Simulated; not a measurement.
# Al3Cu: the cost of one run

Method: DFT PBE, scalar-relativistic, plane waves, PAW.

2 further runs of the same task are left out: 2 that didn't finish.

### 1 The structure to begin with

It takes space group Pm-3m (No. 221, cubic). Conventional cell: a = 3.929 Å, b = 3.929 Å, c = 3.929 Å, α = 90.00°, β = 90.00°, γ = 90.00°. Around Al (site symmetry 4/mmm) lie 8 Al at 2.78 Å and 4 Cu at 2.78 Å. Cu (site symmetry m-3m) has 12 Al at 2.78 Å as nearest neighbours.

Structure file:

```cif
data_structure
_symmetry_space_group_name_H-M 'P 1'
_symmetry_Int_Tables_number 1
_cell_length_a 3.9286
_cell_length_b 3.9286
_cell_length_c 3.9286
_cell_angle_alpha 90.000
_cell_angle_beta 90.000
_cell_angle_gamma 90.000
_cell_volume 60.63
loop_
_atom_site_label
_atom_site_type_symbol
_atom_site_fract_x
_atom_site_fract_y
_atom_site_fract_z
_atom_site_occupancy
Al1 Al 0.00000 0.50000 0.50000 1
Al2 Al 0.50000 0.00000 0.50000 1
Al3 Al 0.50000 0.50000 0.00000 1
Cu1 Cu 0.00000 0.00000 0.00000 1
```

It goes back to an entry of the Materials Project, which need not be the stable form.

It is the result of an earlier relaxation at this level (volume 15.16 Å³/atom; gap on the mesh: none (metal)).

### 2 The scan

The energy is mapped over a normal mode and a strain (zone-centre modes of the cell shown) (x along [1 0 0], y along [0 1 0], z along [0 0 1] of the conventional cell).

- amplitude of mode 8 (208 cm⁻¹), largest displacement in the unstrained cell: 7 values from −0.264 to 0.264 Å
- strain +e along z and -e/2 along x and y: 7 values from −7.00 to 7.00 %

Nothing else is relaxed (the pattern is fixed in fractional coordinates). Energies count from the relaxed high-symmetry cell. Points are written as (first, second).

The modes come from a phonon run on the reference cell, made beforehand.

Displacement patterns for an amplitude of 1 (Å):

```csv
atom,x1,y1,z1
Al1,0.000,1.000,0.000
Al2,0.000,0.000,0.000
Al3,0.000,-1.000,0.000
Cu4,0.000,0.000,0.000
```

### 3 Point (0.000 Å, −7.00 %)

Contents of input.yaml:

```yaml
crystal:
  lattice:
    - [4.0661152477, 0.0, 0.0]
    - [0.0, 4.0661152477, 0.0]
    - [0.0, 0.0, 3.6536108023]
  atoms:
    - { symbol: Al, position: [0.0, 0.5, 0.5] }
    - { symbol: Al, position: [0.5, 0.0, 0.5] }
    - { symbol: Al, position: [0.5, 0.5, 0.0] }
    - { symbol: Cu, position: [0.0, 0.0, 0.0] }
basis:
  ecutwfc: 520.0
kpoints:
  mp_grid: { grid: [10, 10, 10] }
hamiltonian:
  xc: pbe
  pseudopotentials: { kind: paw, paw: { folder: soft_1 } }
scf:
  occupations: { method: gaussian, width: 0.15 }
output:
  forces: true
  stress: true
  eigenvalues: true
```

Launch:

```
$ dft run input.yaml --threads 2 --pin off --max-ram 4096MiB --backend cpu --events-out ev --progress --plain --runs-dir out
```

**Question.** How long does this run take on 2 threads of Arm Neoverse N1, shared host, and how much memory does it need?

About 12 s, with a peak of 0.43 GiB.
